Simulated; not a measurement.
A crystal relaxed with r2SCAN in a plane-wave code has space group Pmn2_1 (No. 31) and a = 7.414 Å, b = 6.481 Å, c = 6.170 Å.

```tsv
atom	site	x	y	z
Xx	2a	0.5000	0.1563	0.9996
Cu	4b	0.7492	0.3300	0.5072
Ge	2a	0.5000	0.8328	0.4996
S	2a	0.5000	0.8219	0.8643
S	2a	0.5000	0.1590	0.3795
S	4b	0.7560	0.3379	0.8758
```

With r2SCAN the gap is 0.91 eV and direct, at Γ. PBE gives a direct gap of 0.58 eV at Γ. Meshes: r2SCAN 4×4×4, PBE 4×4×4.

**Question.** Which element is Xx?
A. Mg
B. Hg
C. Cd
D. Zn

**Answer.** D. Xx is Zn: a 16-atom cell of ZnCu2GeS4 (Pmn2_1) from a materials database. Around Zn lie 4 S at 2.32–2.36 Å; around Cu lie 4 S at 2.28–2.30 Å; around Ge lie 4 S at 2.24–2.25 Å; around S lie 1 Ge at 2.25 Å and 2 Cu at 2.28 Å and 1 Zn at 2.32 Å; around S lie 1 Ge at 2.24 Å and 2 Cu at 2.29 Å and 1 Zn at 2.34 Å; around S lie 1 Ge at 2.25 Å and 2 Cu at 2.28–2.30 Å and 1 Zn at 2.36 Å.

Calculated for a static, non-magnetic cell.

The runs are scalar-relativistic, without spin-orbit coupling.

Timing: 4 timed runs behind this (inputs of 16 atoms) needed 19 to 62 s of wall time each, on one NVIDIA H100 GPU, with 2 threads of AMD EPYC 7R13 (Zen 3). The hosts were shared with other jobs. The program was a development build.
